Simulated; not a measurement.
GaAs:

```xyz
4
Lattice="3.9936 0.0000 0.0000 -1.9968 3.4586 0.0000 0.0000 0.0000 6.5861" Properties=species:S:1:pos:R:3 pbc="T T T"
As    1.9968    1.1529    5.7564
As    0.0000    2.3057    2.4633
Ga    1.9968    1.1529    3.2929
Ga    0.0000    2.3057    6.5860
```

Measurements of this composition are mostly on another form, of space group No. 216.

Below is the output of the program for this cell. Logs are shortened: lines on timing, memory, paths and dates and some standing lists are left out, and cuts for length are marked.

```text
Warning: RAYON_NUM_THREADS=2 ignored (pool sized by the plan → 2); use --threads N
Engine: dft, x86_64-unknown-linux-gnu
Pseudopotentials: kind: paw
Pseudopotential: As, paw, valence charge 15, recommended cutoff 420 eV (normal), As.paw
Pseudopotential: Ga, paw, valence charge 13, recommended cutoff 420 eV (normal), Ga.paw
Functional definition: PBEsol
  exchange = pbesol_x
  correlation = pbesol_c
Crystal: 4 atoms, lattice volume = 90.968 Å³
Basis set: ecut = 420 eV, 1763 PW (Γ), exchange–correlation on 54×54×90 points (8 copies of the dense FFT grid, shifted against one another)
Bands: 34, of which v1, the nominal top of the filled ones, is band 28 counted from 1 (27 counted from 0)
Symmetry: 12 space group operations
Space group: P63mc (ITA 186), of the structure as read, at distance tolerance 4.5e-5 Å
k-points: 30 of 256 (time reversal used)
Non-local potential: As, projectors of the file, l = 0: 2, l = 1: 2, l = 2: 3, l = 3: 1
Non-local potential: Ga, projectors of the file, l = 0: 2, l = 1: 2, l = 2: 3, l = 3: 1
PAW form: soft (Blöchl's): semilocal exchange-correlation on the pseudo side does not see the compensation charge
PAW frozen core: As, regenerated for the run's functional, and the local potential with it (the file was generated under x = pbe(κ = 0.804, μ = 0.2195149727645171), c = pbe(β = 0.06672455060314922))
PAW frozen core: Ga, regenerated for the run's functional, and the local potential with it (the file was generated under x = pbe(κ = 0.804, μ = 0.2195149727645171), c = pbe(β = 0.06672455060314922))
PAW one-centre angular grid: As, 590 points (default); XC on 64 Gauss nodes
PAW one-centre angular grid: Ga, 590 points (default); XC on 64 Gauss nodes
Initial density: superposition of atomic densities (neutral atoms: chi_scale 0, normalization atom), corrected by the library's trained network
Initial wavefunctions: pseudopotential atomic-orbital guess
Functional: x = pbesol(κ = 0.804, μ = 0.12345679012345678), c = pbesol(β = 0.046)
SCF iter   1: F=—  HF=-17113.677624 eV  |F-HF|=—  |Δ(HF+E_count)|=         —  Δρ=2.96e-3  dr2=1.30e-2  ethr=1.77e-3  ⟨swp⟩=6.0  Hψ=3907  notcnv=0
preconditioner: auto → Resta (q_TF=auto, 2.516 Å⁻¹)  ε∞=3.6  [insulator: Δε(μ)=0.386 eV  Ē_g=14.540 eV  σ=0.050 eV  W_gap=0.96  n_scr=22 (ndim 8)  ℏωp=23.4 eV  f_vac=0.083  D(μ)=0.01/eV (n_scr^D=0)  ε∞_Penn≈3.6]
SCF iter   2: F=—  HF=-17113.671585 eV  |F-HF|=—  |Δ(HF+E_count)|=   6.04e-3  Δρ=1.55e-3  dr2=3.14e-3  ethr=2.32e-5  ⟨swp⟩=2.5  Hψ=2100  notcnv=0  defer=6
SCF iter   3: F=—  HF=-17113.671172 eV  |F-HF|=—  |Δ(HF+E_count)|=   4.13e-4  Δρ=5.45e-4  dr2=3.68e-4  ethr=5.61e-6  ⟨swp⟩=2.0  Hψ=1525  notcnv=0  defer=6
SCF iter   4: F=—  HF=-17113.671147 eV  |F-HF|=—  |Δ(HF+E_count)|=   2.52e-5  Δρ=2.47e-4  dr2=8.72e-5  ethr=6.58e-7  ⟨swp⟩=2.0  Hψ=1525  notcnv=0  defer=6
[... 31 lines left out ...]
basis re-selected at this cell: Δ(F+E_penalty+E_count) = +7.401e-5 eV, ΔP = -0.000 GPa vs the last step (what re-selecting the basis moved, of the pressure what is left beyond the Pulay correction that the steps carried, after the strain that the cell walked since its last selection, with what the two solves' SCF thresholds leave and, on support functions, any second-order correction that the steps lacked; it is no measure of the basis error at this ecutwfc). This SCF's stress stands 4.79e-2 GPa from its target on what of the cell is left free (relax.cell.stress_tol is 5.00e-2 GPa) and its largest allowed force component is 4.47e-3 eV/Å (relax.f_tol is 1.00e-2 eV/Å): within both
SCF converged after 6 iterations
Free energy (F): -17113.671569 eV
Harris-Foulkes:  -17113.671569 eV  (|F-HF|=3.64e-12)
Internal energy: -17113.671484 eV  (E = F + TS)
E sigma→0 (E₀):  -17113.671526 eV
Entropy (-TS):   -0.000085 eV (-0.021 meV/atom)
Fermi energy:    8.343054 eV
--- Per-component energies (eV) ---
  E_band       = -634.268707
  E_kinetic    = 438.741382
  E_local      = -7860.419693  (includes V_loc(G=0)·N_el)
  E_nonlocal   = -484.433939
  E_hartree    = 3954.073234
  E_xc         = -294.391268
  E_vxc        = -274.752974  (∫ρ·V_xc dr)
  E_paw        = -7485.712175  (= ΣΔE_a)
  E_vpaw       = -361.549515  (= ΣTr[D̂ρ^β])
  E_aug_tail   = -0.000241  (compensation charges beyond the density's cutoff)
  E_ewald      = -5385.187598
  E_core_change = 3.658813  (= ΣΔE_core)
  E_smearing   = -0.000085  (= −TS)
  E_closure    = 0.000000  (closes the sum)
  Σ components = -17113.671569   (vs F -17113.671569, Δ=0.00e0)
--- Forces (eV/Å), atoms counted from 1 ---
  atom   1  As     0.00000000     0.00000000    -0.00447464
  atom   2  As    -0.00000000    -0.00000000    -0.00447464
  atom   3  Ga     0.00000000     0.00000000     0.00447457
  atom   4  Ga    -0.00000000    -0.00000000     0.00447457
  max |Σ_I F_I| component: 1.44e-7 eV/Å
--- Stress (GPa, compression-positive) ---
       -0.047905       0.000000       0.000000
       -0.000000      -0.047905      -0.000000
        0.000000      -0.000000      -0.042020
  P = ⅓ Tr σ = -0.0459 GPa (-0.459 kbar)
--- Relaxed structure (2 steps of the walk, 2 accepted, 1 SCFs on fresh bases) ---
  F+E_penalty+E_count = -17113.67156880 eV   max|allowed force component| = 4.475e-3 eV/Å   (the final SCF, on the basis selected at the relaxed cell)
  cell:  # Å, volume = 90.6085 Å³
    - [3.9896562045351622, 0.0, 1.4251499491093027e-35]
    - [-1.9948281022675811, 3.4551436254936547, -7.125749745546513e-36]
    - [2.3503144126781304e-35, -9.401257650712522e-35, 6.573058462076413]
  atoms:
    - { symbol: As, position: [0.6666666666666665, 0.3333333333333333, 0.874052093928134] }
    - { symbol: As, position: [0.3333333333333333, 0.6666666666666666, 0.37405209392813416] }
    - { symbol: Ga, position: [0.6666666666666665, 0.3333333333333333, 0.49994790607186584] }
    - { symbol: Ga, position: [0.3333333333333333, 0.6666666666666666, 0.999947906071866] }
```

Question: Write the input and the command behind it.

Answer: Relaxation of cell and atoms with PBEsol, no spin polarisation. The files as run (others can give the same):

input.yaml
```yaml
crystal:
  lattice:
    - [3.9935904432, 0.0, 0.0]
    - [-1.9967952216, 3.4585507761, 0.0]
    - [0.0, 0.0, 6.58610919]
  atoms:
    - { symbol: As, position: [0.6666666667, 0.3333333333, 0.8740159] }
    - { symbol: As, position: [0.3333333333, 0.6666666667, 0.3740159] }
    - { symbol: Ga, position: [0.6666666667, 0.3333333333, 0.4999841] }
    - { symbol: Ga, position: [0.3333333333, 0.6666666667, 0.9999841] }
hamiltonian:
  xc: pbesol
  pseudopotentials: { kind: paw }
kpoints:
  mp_grid: { grid: [8, 8, 4] }
scf:
  occupations: { method: fermi_dirac, width: 0.05 }
output:
  forces: true
  stress: true
relax:
  f_tol: 0.01
  max_steps: 40
  cell: { stress_tol: 0.05 }
```

Potentials or basis: built-in PAW.
The run is started by
```bash
$ dft run input.yaml --threads 2 --pin off --max-ram 5632MiB --backend cpu --events-out ev --progress --plain --runs-dir out
```

Caveat: the plane-wave basis is chosen anew once the cell has moved, so the energies of steps on either side of that aren't comparable; the PAW data sets come from PBE, with cores solved anew for the run's functional, which leaves a small shift of forces and pressure.

The PBEsol cell relaxation behind this (4 atoms in its input) took 20 s of wall time on 2 threads of Intel Xeon at 2.5 GHz (Skylake/Cascade Lake), with a peak memory of 0.41 GiB. The host was shared, so the time is rough. The program was a development build.
